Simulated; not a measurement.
# Rh as a host for H

Method: DFT PBE, scalar-relativistic, plane waves, PAW.

Cutoff 420 eV; k points 12×12×8 on the computed 2-atom cell (Γ-centred); Gaussian smearing, width 0.10 eV; no spin polarisation for the host; each changed cell takes a mesh and smearing chosen by its own gap and starts from the host's moments or customary ones, or runs without spin. Cells and atoms are relaxed to the nearest stationary point that keeps the symmetry of their start (forces under 0.02 to 0.04 eV/Å, stress under 0.1 to 0.2 GPa); energies are at zero smearing, without zero-point or thermal terms.

Relaxed host (gap on the mesh 0 eV):

```yaml
crystal:
  lattice:
    - [2.72137, 0.00000, 0.00000]
    - [-1.36069, 2.35678, 0.00000]
    - [0.00000, 0.00000, 4.39624]
  atoms:
    - { symbol: Rh, position: [0.66667, 0.33333, 0.75000] }
    - { symbol: Rh, position: [0.33333, 0.66667, 0.25000] }
```

Cases: (1) 2 H in a 1×1×1 repeat of the cell, at (0.000 0.000 0.500), (0.000 0.000 0.000) in fractions of that repeat, 1.92 Å from the nearest atom of the relaxed host; (2) 1 H in a 2×2×2 repeat of the cell, at (0.000 0.000 0.250) in fractions of that repeat, 1.92 Å from the nearest atom of the relaxed host; (3) 2 H in a 1×1×1 repeat of the cell, at (0.333 0.667 0.750), (0.667 0.333 0.250) in fractions of that repeat, 1.57 Å from the nearest atom of the relaxed host; (4) 1 H in a 2×2×2 repeat of the cell, at (0.167 0.333 0.375) in fractions of that repeat, 1.57 Å from the nearest atom of the relaxed host.

The table gives the energy per H taken from half an H2 molecule (negative: uptake is favourable), the swelling and the final surroundings.

| case | formula | energy per H (eV) | ΔV (%) | principal strains (%) | nearest host atoms of the first H |
| --- | --- | --- | --- | --- | --- |
| 1 | HRh | 0.12 | +17.1 | +10.4 +3.0 +3.0 | 6 (Rh) from 2.02 Å |
| 2 | HRh16 | 0.29 | +1.1 | +0.7 +0.2 +0.2 | 6 (Rh) from 1.96 Å |
| 3 | HRh | 0.20 | +26.9 | +15.1 +15.1 -4.2 | 3 (Rh) from 1.81 Å |
| 4 | HRh16 | 0.75 | +1.9 | +1.0 +1.0 -0.1 | 3 (Rh) from 1.68 Å |

Each ion keeps what symmetry its start has, so a lower place off a symmetric site can be missed, above all for H.

Relaxed structure of case 1, the lowest per ion:

```
Rh H
1.0
     2.80290    0.00000    0.00000
    -1.40145    2.42738    0.00000
     0.00000    0.00000    4.85477
Rh H
2 2
Cartesian
  1.4015 0.8091 3.6411
  0.0000 1.6183 1.2137
  0.0000 0.0000 2.4274
  2.8029 0.0000 4.8548
```

This form of Rh (P6_3/mmc) lies 0.04 eV/atom over the element's standard state.

Cost: 5 runs of about 11 core-minutes in all, on Arm Neoverse V1 (shared hosts).